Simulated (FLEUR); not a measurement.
**CoIr under changes of volume**

One of the cells (12.708 Å³/atom); the others are scaled copies at fixed shape and fractional positions:

```xyz
2
Lattice="2.6746 0.0000 0.0000 -1.3373 2.3163 0.0000 0.0000 0.0000 4.1025" Properties=species:S:1:pos:R:3 pbc="T T T"
Ir    1.3373    0.7721    2.0513
Co    0.0000    0.0000    0.0000
```

The cell comes from a database or a generator and needn't be the stable form of this composition.

- Program: FLEUR MaX-R8.1 (later development tree)
- Functional: r2SCAN
- Potentials or basis: all-electron
- Basis: FLAPW
- Kmax: 5.03 1/bohr
- k mesh: 11 × 11 × 7
- Occupations: fermi-dirac, width 0.05 eV
- Spin: collinear spin, ferromagnetic start
- Starting moments: [0.601, 2.0] μB

```tsv
volume (Å³/atom)	energy over the lowest point (meV/atom)	moment (μB per cell)
11.946	67.70	2.43
12.200	33.37	2.47
12.708	0.00	2.52
13.216	?	?
13.471	20.36	2.58
```

Q: What does the run at 13.216 Å³/atom give?

A: Energy over the lowest point 5.59 meV/atom; moment 2.56 μB per cell.

Worked out: A Birch-Murnaghan fit of order 2 (a polynomial in V^(-2/3)) to the other rows has its minimum at 12.88 Å³/atom with B0 = V·E''(V) = 291 GPa at fixed shape and positions, which overstates the stiffness. It gives 5.24 meV/atom at 13.216 Å³/atom, against the run's 5.59. A parabola through the other rows of the moment, of slope 0.0679 μB per Å³/atom there, gives 2.56 μB, against the run's 2.56.

Energies are extrapolated to zero smearing.

Caveats: the meta-GGA is that of a development version, with a GGA for the radial functions and cores and without core tails.

Timing: 5 timed runs behind this (r2SCAN equation of state; inputs of 2 atoms) needed 6.7 to 7.6 min of wall time each (median 7.4 min), on one thread of Arm Neoverse V1. Launch command: `inpgen -f crystal.txt -profile fastHighL; fleur_MPI`. The hosts were shared with other jobs.
